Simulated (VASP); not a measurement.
Runs of VASP 6.6.1 on In2Au. It takes space group Fm-3m (No. 225, cubic). The conventional cell has a = 6.539 Å, b = 6.539 Å, c = 6.539 Å, α = 90.00°, β = 90.00°, γ = 90.00°. Around In (site symmetry -43m) lie 4 Au at 2.83 Å. Around Au (site symmetry m-3m) lie 8 In at 2.83 Å. The cell is a database's computed one.

```tsv
level	k mesh	cutoff (eV)	smearing	gap on the mesh (eV)	pressure (GPa)
PBEsol	12 × 12 × 12	900	gaussian 0.1 eV	none	0.0
PBEsol	18 × 18 × 18	520	gaussian 0.1 eV	none	0.0
PBEsol	12 × 12 × 12	700	gaussian 0.1 eV	none	0.0
r2SCAN	12 × 12 × 12	520	gaussian 0.1 eV	none	1.2
PBEsol	12 × 12 × 12	520	gaussian 0.5 eV	none	(a)
```

Alike in all rows: task single point; potentials or basis VASP PAW PBE potentials, release 64 (In_d, Au); no spin polarisation; cell as given.

Problem. Estimate the missing entries.

Solution. (a) 0.1.

Caveats: the PAW data sets were made with another functional, which shifts forces and pressure a little.

A k mesh can miss the band edges, and the runs leave out spin-orbit coupling on Au, In.

A gap of «none» marks a metal or a gap under the smearing width.

Wall time of the runs with 3 atoms in the input: PBEsol single point (4 runs), 84 s to 3.6 min each; r2SCAN single point, 8.8 min. They ran on one MPI rank of AMD EPYC 9R45 (Zen 5). Launch command: `mpirun -np 1 vasp_std > vasp.out`. The times give a sense of scale, and aren't a controlled comparison. The hosts were shared with other jobs.
